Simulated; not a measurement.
## Does relaxation matter for the field gradients of NaH with Te replacing H?

Start: a supercell of NaH (rock salt type, Fm-3m) built from a Materials Project structure (computed, not necessarily an observed phase), with all atoms left at the host's positions.

Space group Fm-3m (No. 225); a = 14.3185 Å.

| site | Wyckoff | site symmetry | x | y | z |
| --- | --- | --- | --- | --- | --- |
| Na1 | 32f | .3m | 0.3333 | 0.8333 | 0.8333 |
| Na2 | 24e | 4m.m | 0.5000 | 0.0000 | 0.8333 |
| Na6 | 48h | m.m2 | 0.8333 | 0.1667 | 0.0000 |
| Na27 | 4a | m-3m | 0.0000 | 0.5000 | 0.5000 |
| Te | 4b | m-3m | 0.5000 | 0.0000 | 0.0000 |
| H29 | 48i | m.m2 | 0.6667 | 0.1667 | 0.0000 |
| H32 | 32f | .3m | 0.8333 | 0.1667 | 0.1667 |
| H42 | 24e | 4m.m | 0.0000 | 0.5000 | 0.3333 |

One atom of each set is listed; the run and its k-mesh use a cell of 54 atoms with edges of 10.12, 10.12, 10.12 Å.

Level of theory: DFT, PBE, plane waves and PAW, scalar-relativistic, 420 eV cutoff, Γ-centred 3×3×3 k-points, Fermi–Dirac smearing 0.01 eV, cell charge -1.

The largest force at the start is 3.2 eV/Å. Relaxing the ions at fixed cell moves them by 0.336 Å at most (atom 5, Na) and 0.141 Å rms.

```tsv
site	moved (Å)	first shell before	first shell after	V_zz before (10²¹ V/m²)	η before
Na1	0.059	6 H at 2.39 Å	6 H at 2.36–2.43 Å	0.019	0.00
Na2	0.336	5 H at 2.39 Å, 1 Te at 2.39 Å	1 H at 2.14 Å, 1 Te at 2.72 Å; also 4 H at 2.51 Å	-1.85	0.00
Na6	0.014	6 H at 2.39 Å	6 H at 2.26–2.40 Å	0.11	0.24
Te	0.000	6 Na at 2.39 Å	6 Na at 2.72 Å	0.00	–
H29	0.162	6 Na at 2.39 Å	6 Na at 2.26–2.51 Å	-0.021	0.03
H42	0.092	6 Na at 2.39 Å	6 Na at 2.14–2.40 Å	<0.005	–
```

Problem. What are V_zz and η after the relaxation?

Solution. 

```
site  V_zz after  η after  change of V_zz
 Na1        0.18     0.00           +0.16
 Na2       -2.04     0.00           -0.19
 Na6       -0.34     0.33               –
  Te        0.00        –            0.00
 H29      -0.061     0.39           -0.04
 H42        0.11     0.00           +0.11
```

The largest change of V_zz along a kept axis is on Na2, from -1.85 to -2.04. In per cent, |V_zz| changes by +10 on Na (all sites that start above 0.5). On Na6 the largest principal value lies along another axis in the second run, so the two V_zz can't be compared directly. Other sites with |V_zz| of 0.02 or less aren't listed.

The defect repeats with the cell of 54 atoms, so it feels its images: sites between two images don't show the values beside a lone defect, and zeros or small values of η there can come from the images' arrangement. A uniform background compensates the cell's charge. Without spin–orbit coupling the gradients at and beside Te can be off by some per cent, at some sites by more.
Before: The neighbours have not yet relaxed around the defect (largest force 3.2 eV/Å), so the values at and beside it are those of a strained start, not of the defect in a real crystal.
After: The relaxation keeps the site symmetry m-3m of the start, so the impurity can't leave its site; a start off the site could end lower.

Cost: of two timed runs behind this (inputs of 54 atoms), the shorter needed 82 s of wall time and the longer 4 min, on one thread of Arm Neoverse V2. Launch command: `dft run input.yaml --threads 1 --pin off --max-ram 3072MiB --backend cpu --events-out ev --progress --plain --runs-dir out`. The machines were shared, and the program was a development build.
